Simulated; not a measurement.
**TaF3 under strain**

Computed with DFT PBEsol, scalar-relativistic, plane waves, PAW. Settings: 420 eV cutoff, 14×14×14 k-mesh, Gaussian smearing of 0.10 eV, no spin polarisation.

The relaxed crystal:

```
Ta F
1.0
     4.07551    0.00000    0.00000
     0.00000    4.07551    0.00000
     0.00000    0.00000    4.07551
Ta F
1 3
Direct
  0.00000 0.00000 0.00000
  0.50000 0.00000 0.00000
  0.00000 0.50000 0.00000
  0.00000 0.00000 0.50000
```

Deformation: all cell vectors scaled alike, the atoms relaxed, all within the symmetry that the strain leaves. Energies are extrapolated to zero smearing.

Spin–orbit coupling is left out, which can shift energies with elements as heavy as these.

```
strain (%)  ΔE (meV/atom) a (Å) b (Å) c (Å)
      -6.0          245.6  3.831  3.831  3.831
      -4.0          101.4  3.912  3.912  3.912
      -2.0           23.5  3.994  3.994  3.994
      +0.0            0.0  4.076  4.076  4.076
      +2.0           20.6  4.157  4.157  4.157
      +4.0           76.8  4.239  4.239  4.239
      +6.0          161.3  4.320  4.320  4.320
```

(1) What stiffness (1/V) d²E/dε² at zero strain does a cubic fit over all points give?

## Answers

(1) A cubic fit gives (1/V) d²E/dε² = 1072 GPa at zero strain (nine times the bulk modulus at fixed shape).

Time and hardware: 7 of the runs behind this (PBEsol single point; inputs of 4 atoms) took 9.4 to 13 s of wall time each (median 10 s), on one thread of Arm Neoverse V1. Launch command: `dft run input.yaml --threads 1 --pin off --max-ram 2560MiB --backend cpu --events-out ev --progress --plain --runs-dir out`. The hosts were shared with other jobs. The program was a development build.
